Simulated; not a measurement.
# Ti3Nb (Pm-3m): further runs

Runs on Ti3Nb. Level: PBEsol. Tasks: single point.

Program: an electronic-structure code. These are calculated values, not measurements. Logs are shortened: lines on timing, memory, paths and dates and some standing lists are left out, and cuts for length are marked.

## (1) The crystal as given

It takes space group Pm-3m (No. 221, cubic). Conventional cell: a = 4.133 Å, b = 4.133 Å, c = 4.133 Å, α = 90.00°, β = 90.00°, γ = 90.00°. Nb (site symmetry m-3m) is surrounded by 12 Ti at 2.92 Å. Ti (site symmetry 4/mmm) has 4 Nb at 2.92 Å and 8 Ti at 2.92 Å as nearest neighbours.

The cell comes from a database or a generator and needn't be the stable form of this composition.

## (2) Single point, PBEsol, 16.60 Å³/atom (volume scaled by 0.94)

input.yaml

```yaml
crystal:
  lattice:
    - [4.0490535481, 0.0, 0.0]
    - [0.0, 4.0490535481, 0.0]
    - [0.0, 0.0, 4.0490535481]
  atoms:
    - { symbol: Nb, position: [0.0, 0.0, 0.0] }
    - { symbol: Ti, position: [0.5, 0.5, 0.0] }
    - { symbol: Ti, position: [0.5, 0.0, 0.5] }
    - { symbol: Ti, position: [0.0, 0.5, 0.5] }
kpoints:
  mp_grid: { grid: [7, 7, 7] }
scf:
  occupations: { method: fermi_dirac, width: 0.05 }
hamiltonian:
  xc: pbesol
  pseudopotentials: { kind: all_electron, lapw: { basis_error: 0.001 } }
output:
  forces: true
  stress: true
  eigenvalues: true
```

Potentials or basis: all-electron LAPW, scalar-relativistic.

Launch:

```console
$ dft run input.yaml --threads 2 --pin off --max-ram 8192MiB --backend cpu --events-out ev --progress --plain --runs-dir out
```

Log:

```text
Warning: RAYON_NUM_THREADS=2 ignored (pool sized by the plan → 2); use --threads N
LAPW: plane waves up to 7.693 Å⁻¹, error target 1.0e-3 eV per atom; small_component_spin mean_spin; Ti in spheres of 1.432 Å, 12 of its electrons in bands, Dirac shells []; Nb in spheres of 1.432 Å, 29 of its electrons in bands, Dirac shells [] (how accurate: hamiltonian.pseudopotentials.lapw.basis_error, Limitations)
Engine: dft, aarch64-unknown-linux-gnu
Pseudopotentials: kind: all_electron
Pseudopotential: Nb, LAPW, valence charge 29, lapw/all_electron/scalar/gaussian/Nb, Koelling and Harmon's equation, gaussian nucleus
Pseudopotential: Ti, LAPW, valence charge 12, lapw/all_electron/scalar/gaussian/Ti, Koelling and Harmon's equation, gaussian nucleus
Functional definition: PBEsol
  exchange = pbesol_x
  correlation = pbesol_c
Crystal: 4 atoms, lattice volume = 66.384 Å³
Basis set: ecut = 225.48456789492394 eV, 485 PW (Γ), exchange–correlation at level 2
Bands: 39, of which v1, the nominal top of the filled ones, is band 33 counted from 1 (32 counted from 0)
Symmetry: 48 space group operations
Space group: Pm-3m (ITA 221), of the structure as read, at distance tolerance 4.0e-5 Å
k-points: 20 of 343
Non-local potential: Nb, projectors of the file, none
Non-local potential: Ti, projectors of the file, none
Initial density: superposition of atomic densities (chi_scale 0.1, normalization cell, long waves kept (reshape's long-wave potential 0.00 eV rms))
Initial wavefunctions: plane waves of lowest kinetic energy (no species holds an atomic orbital)
Functional: x = pbesol(κ = 0.804, μ = 0.12345679012345678), c = pbesol(β = 0.046)
iter 1 solved again at ethr=5.73e-3 eV; its pass at ethr=1.00e-1 eV (dr2=3.73e0 eV) is discarded
SCF iter   1: F=—  HF=-173512.985449 eV  |F-HF|=—  |Δ(HF+E_count)|=         —  Δρ=5.02e-2  dr2=3.72e0  ethr=5.73e-3  ⟨swp⟩=2.0  Hψ=5081  notcnv=0
preconditioner: auto → Kerker (q_TF=auto, 2.719 Å⁻¹)  [metal: Δε(μ)=0.055 eV  Ē_g=3.079 eV  σ=0.050 eV  W_gap=0.26  n_scr=26 (ndim 8)  ℏωp=18.8 eV  f_vac=0.000  D(μ)=6.15/eV (n_scr^D=80)]
SCF iter   2: F=—  HF=-173511.638790 eV  |F-HF|=—  |Δ(HF+E_count)|=    1.35e0  Δρ=2.62e-2  dr2=1.01e0  ethr=5.73e-3  ⟨swp⟩=3.0  Hψ=2556  notcnv=0
SCF iter   3: F=—  HF=-173511.416693 eV  |F-HF|=—  |Δ(HF+E_count)|=   2.22e-1  Δρ=2.12e-2  dr2=7.32e-1  ethr=1.55e-3  ⟨swp⟩=2.7  Hψ=2496  notcnv=0
SCF iter   4: F=—  HF=-173511.299185 eV  |F-HF|=—  |Δ(HF+E_count)|=   1.18e-1  Δρ=9.67e-3  dr2=1.18e-1  ethr=1.13e-3  ⟨swp⟩=2.0  Hψ=2430  notcnv=0
iter 5 solved again at ethr=4.45e-6 eV; its pass at ethr=1.82e-4 eV (dr2=2.89e-3 eV) is discarded
SCF iter   5: F=—  HF=-173511.284918 eV  |F-HF|=—  |Δ(HF+E_count)|=         —  Δρ=2.00e-3  dr2=2.89e-3  ethr=4.45e-6  ⟨swp⟩=2.0  Hψ=4115  notcnv=0
the basis was enlarged: its passes take 142.4 KiB over the memory plan, 2 of 2 planned eigensolver slots
SCF iter   6: F=—  HF=-173511.285401 eV  |F-HF|=—  |Δ(HF+E_count)|=   4.83e-4  Δρ=1.72e-3  dr2=5.40e-3  ethr=4.44e-6  ⟨swp⟩=2.1  Hψ=2492  notcnv=0
SCF iter   7: F=—  HF=-173511.284757 eV  |F-HF|=—  |Δ(HF+E_count)|=   6.44e-4  Δρ=7.05e-4  dr2=9.30e-4  ethr=4.44e-6  ⟨swp⟩=2.0  Hψ=2490  notcnv=0
SCF iter   8: F=—  HF=-173511.284619 eV  |F-HF|=—  |Δ(HF+E_count)|=   1.38e-4  Δρ=8.94e-5  dr2=1.28e-5  ethr=1.43e-6  ⟨swp⟩=2.0  Hψ=2490  notcnv=0
SCF iter   9: F=—  HF=-173511.284618 eV  |F-HF|=—  |Δ(HF+E_count)|=   8.78e-7  Δρ=3.35e-5  dr2=2.15e-6  ethr=1.97e-8  ⟨swp⟩=2.0  Hψ=2490  notcnv=0
SCF iter  10: F=-173511.284618 eV  HF=-173511.284618 eV  |F-HF|=5.24e-10  |Δ(HF+E_count)|=   3.72e-7  Δρ=3.73e-6  dr2=1.09e-8  ethr=3.31e-9  ⟨swp⟩=2.1  Hψ=2492  notcnv=0
SCF 1 converged in 10 iterations: F = -173511.284618 eV  dr2 = 1.09e-8
SCF converged after 10 iterations
Free energy (F): -173511.284618 eV
Harris-Foulkes:  -173511.284618 eV  (|F-HF|=5.24e-10)
Internal energy: -173511.237612 eV  (E = F + TS)
E sigma→0 (E₀):  -173511.261115 eV
Entropy (-TS):   -0.047006 eV (-11.751 meV/atom)
Fermi energy:    16.269597 eV
--- Per-component energies (eV) ---
  E_band       = -4164.639915
  E_kinetic    = 177761.301531
  E_xc         = -6549.320568
  E_electrostatic = -344723.218575  (all electrons and nuclei)
  E_smearing   = -0.047006  (= −TS)
  E_closure    = 0.000000  (closes the sum)
  E_atoms      = -173479.069282  (free atoms, spherical and without spin; not in F)
  Σ components = -173511.284618   (vs F -173511.284618, Δ=0.00e0)
  Basis errors (estimates in eV, not in F): energy 1.4e-4 per atom: plane waves 9.3e-5 (4.7e-5 summed), levels above the bands 3.1e-12, relativity 9.2e-9, radial functions 4.4e-5, core shells 1.2e-7; eigenvalues (radial functions only) 1.3e-6; not estimated: angular momenta, meshes, grids; target (lapw.basis_error) 1.0e-3; muffin-tin radii Ti 1.432 Å, Nb 1.432 Å
--- Forces (eV/Å), atoms counted from 1 ---
  atom   1  Nb     0.00000000    -0.00000000    -0.00000000
  atom   2  Ti     0.00000000    -0.00000000     0.00000000
  atom   3  Ti     0.00000000     0.00000000     0.00000000
  atom   4  Ti     0.00000000     0.00000000     0.00000000
  max |Σ_I F_I| component: 9.53e-31 eV/Å
--- Stress (GPa, compression-positive) ---
        2.662505       0.000000       0.000000
        0.000000       2.662505       0.000000
        0.000000       0.000000       2.662505
  P = ⅓ Tr σ = 2.6625 GPa (26.625 kbar)
--- Band table (eV; the first three rows and the last of 20) ---
  k-point 0: bands = ["-326.0168", "-326.0168", "-326.0168", "-175.8837", "-175.8837", "-175.8636", "-175.8636", "-175.8636", "-40.1018", "-39.9438", "-39.9438", "-37.9081", "-16.7093", "-16.7093", "-16.7093", "-16.3505", "-16.3505", "-16.3505", "-16.1557", "-16.1557", "-16.1557", "-14.0004", "-14.0004", "-14.0004", "9.9971", "12.7408", "12.7408", "13.4856", "13.8710", "13.8710", "13.8710", "16.9889", "16.9889", "16.9889", "18.9278", "18.9278", "19.5711", "19.5711", "19.5711"]
  k-point 1: bands = ["-326.0168", "-326.0168", "-326.0168", "-175.8837", "-175.8837", "-175.8636", "-175.8636", "-175.8636", "-40.0944", "-39.9504", "-39.9437", "-37.9090", "-16.6905", "-16.6905", "-16.6806", "-16.3564", "-16.3564", "-16.3531", "-16.1800", "-16.1650", "-16.1650", "-14.0189", "-14.0069", "-14.0069", "10.2403", "12.8880", "12.9069", "13.6145", "13.9847", "14.0168", "14.0168", "16.7878", "17.1034", "17.1034", "18.5643", "18.5643", "18.7264", "18.9675", "18.9816"]
  k-point 2: bands = ["-326.0168", "-326.0168", "-326.0168", "-175.8837", "-175.8837", "-175.8636", "-175.8636", "-175.8636", "-40.0744", "-39.9687", "-39.9434", "-37.9109", "-16.6400", "-16.6400", "-16.6011", "-16.3801", "-16.3801", "-16.3589", "-16.2491", "-16.1834", "-16.1834", "-14.0606", "-14.0217", "-14.0217", "10.9235", "13.1078", "13.3344", "14.0059", "14.3116", "14.4431", "14.4431", "16.2727", "17.2694", "17.2694", "17.4815", "17.4815", "17.8561", "18.2172", "19.0433"]
  k-point 19: bands = ["-326.0168", "-326.0168", "-326.0168", "-175.8837", "-175.8837", "-175.8636", "-175.8636", "-175.8636", "-39.9982", "-39.9906", "-39.9906", "-37.9130", "-16.8120", "-16.7044", "-16.7044", "-16.6977", "-16.1900", "-16.1900", "-16.1823", "-16.1496", "-16.1496", "-14.0103", "-13.9984", "-13.9984", "12.9962", "13.1165", "13.1165", "13.6456", "16.3680", "16.3680", "16.4919", "16.8839", "16.8873", "16.8873", "16.9518", "16.9518", "17.0419", "17.0677", "17.2576"]
```

Wall time 6.4 s (2 threads of Arm Neoverse V2, shared host); peak memory 0.38 GiB.

What came out:

- Free energy: -173511.2846 eV
- Pressure: 2.7 GPa
- Band gap on the k mesh: none (metal or under the smearing width)

## (3) Single point, PBEsol, 16.95 Å³/atom (volume scaled by 0.96)

Changes to input.yaml since step 2:

```diff
@@ -2,5 +2,5 @@
   lattice:
-    - [4.0490535481, 0.0, 0.0]
-    - [0.0, 4.0490535481, 0.0]
-    - [0.0, 0.0, 4.0490535481]
+    - [4.0775689492, 0.0, 0.0]
+    - [0.0, 4.0775689492, 0.0]
+    - [0.0, 0.0, 4.0775689492]
   atoms:
```

Potentials or basis: all-electron LAPW, scalar-relativistic.

Launch:

```console
$ dft run input.yaml --threads 2 --pin off --max-ram 8192MiB --backend cpu --events-out ev --progress --plain --runs-dir out
```

It took 6.5 s on 2 threads of Arm Neoverse V2, shared host; peak memory 0.38 GiB.

The run converged. Its results:

| Property | Result |
| --- | --- |
| Free energy | -173511.2955 eV |
| Pressure | -0.2 GPa |
| Band gap on the k mesh | none (metal or under the smearing width) |

## (4) Single point, PBEsol, 17.30 Å³/atom (volume scaled by 0.98)

Changes to input.yaml since step 3:

```diff
@@ -2,5 +2,5 @@
   lattice:
-    - [4.0775689492, 0.0, 0.0]
-    - [0.0, 4.0775689492, 0.0]
-    - [0.0, 0.0, 4.0775689492]
+    - [4.105691003, 0.0, 0.0]
+    - [0.0, 4.105691003, 0.0]
+    - [0.0, 0.0, 4.105691003]
   atoms:
```

Launch:

```console
$ dft run input.yaml --threads 2 --pin off --max-ram 8192MiB --backend cpu --events-out ev --progress --plain --runs-dir out
```

It took 6.4 s on 2 threads of Arm Neoverse V2, shared host; peak memory 0.38 GiB.

It converged, with:

| Quantity | Value |
| --- | --- |
| Free energy | -173511.2826 eV |
| Pressure | -2.7 GPa |
| Band gap on the k mesh | none (metal or under the smearing width) |

## (5) Single point, PBEsol, 17.66 Å³/atom

Changes to input.yaml since step 4:

```diff
@@ -2,5 +2,5 @@
   lattice:
-    - [4.105691003, 0.0, 0.0]
-    - [0.0, 4.105691003, 0.0]
-    - [0.0, 0.0, 4.105691003]
+    - [4.133433, 0.0, 0.0]
+    - [0.0, 4.133433, 0.0]
+    - [0.0, 0.0, 4.133433]
   atoms:
```

Launch:

```console
$ dft run input.yaml --threads 2 --pin off --max-ram 8192MiB --backend cpu --events-out ev --progress --plain --runs-dir out
```

Run time: 6.4 s. Hardware: 2 threads of Arm Neoverse V2, shared host; peak memory 0.38 GiB.

It converged, with:

| Property | Result |
| --- | --- |
| Free energy | -173511.2483 eV |
| Pressure | -5.0 GPa |
| Band gap on the k mesh | none (metal or under the smearing width) |

## (6) Single point, PBEsol, 18.01 Å³/atom (volume scaled by 1.02)

Changes to input.yaml since step 5:

```diff
@@ -2,5 +2,5 @@
   lattice:
-    - [4.133433, 0.0, 0.0]
-    - [0.0, 4.133433, 0.0]
-    - [0.0, 0.0, 4.133433]
+    - [4.1608075262, 0.0, 0.0]
+    - [0.0, 4.1608075262, 0.0]
+    - [0.0, 0.0, 4.1608075262]
   atoms:
```

Potentials or basis: all-electron LAPW, scalar-relativistic.

Launch:

```console
$ dft run input.yaml --threads 2 --pin off --max-ram 8192MiB --backend cpu --events-out ev --progress --plain --runs-dir out
```

Run time: 6.8 s. Hardware: 2 threads of Arm Neoverse V2, shared host; peak memory 0.38 GiB.

The run converged. Its results:

```
Free energy            : -173511.1943 eV
Pressure               : -7.2 GPa
Band gap on the k mesh : none (metal or under the smearing width)
```

## (7) Single point, PBEsol, 18.36 Å³/atom (volume scaled by 1.04)

Changes to input.yaml since step 6:

```diff
@@ -2,5 +2,5 @@
   lattice:
-    - [4.1608075262, 0.0, 0.0]
-    - [0.0, 4.1608075262, 0.0]
-    - [0.0, 0.0, 4.1608075262]
+    - [4.187826514, 0.0, 0.0]
+    - [0.0, 4.187826514, 0.0]
+    - [0.0, 0.0, 4.187826514]
   atoms:
```

Launch:

```console
$ dft run input.yaml --threads 2 --pin off --max-ram 8192MiB --backend cpu --events-out ev --progress --plain --runs-dir out
```

It took 6.4 s on 2 threads of Arm Neoverse V2, shared host; peak memory 0.37 GiB.

It converged, with:

```
Free energy            : -173511.1225 eV
Pressure               : -9.1 GPa
Band gap on the k mesh : none (metal or under the smearing width)
```

## (8) Single point, PBEsol, 18.71 Å³/atom (volume scaled by 1.06)

Changes to input.yaml since step 7:

```diff
@@ -2,5 +2,5 @@
   lattice:
-    - [4.187826514, 0.0, 0.0]
-    - [0.0, 4.187826514, 0.0]
-    - [0.0, 0.0, 4.187826514]
+    - [4.2145012874, 0.0, 0.0]
+    - [0.0, 4.2145012874, 0.0]
+    - [0.0, 0.0, 4.2145012874]
   atoms:
```

Launch:

```console
$ dft run input.yaml --threads 2 --pin off --max-ram 8192MiB --backend cpu --events-out ev --progress --plain --runs-dir out
```

Run time: 6.9 s. Hardware: 2 threads of Arm Neoverse V2, shared host; peak memory 0.38 GiB.

It converged, with:

- Free energy: -173511.0345 eV
- Pressure: -10.9 GPa
- Band gap on the k mesh: none (metal or under the smearing width)

## (9) The reference run

An earlier run on the cell as given: functional PBEsol; potentials or basis all-electron LAPW, scalar-relativistic; cutoff 216 eV (chosen from the basis error); basis error allowed 0.001 eV/atom; k mesh 7 × 7 × 7; occupations fermi-dirac, width 0.05 eV; no spin polarisation.

* Pressure: -5.0 GPa
* Band gap on the k mesh: none (metal or under the smearing width)
* Loewdin charges: Nb -0.49; Ti +0.30 e
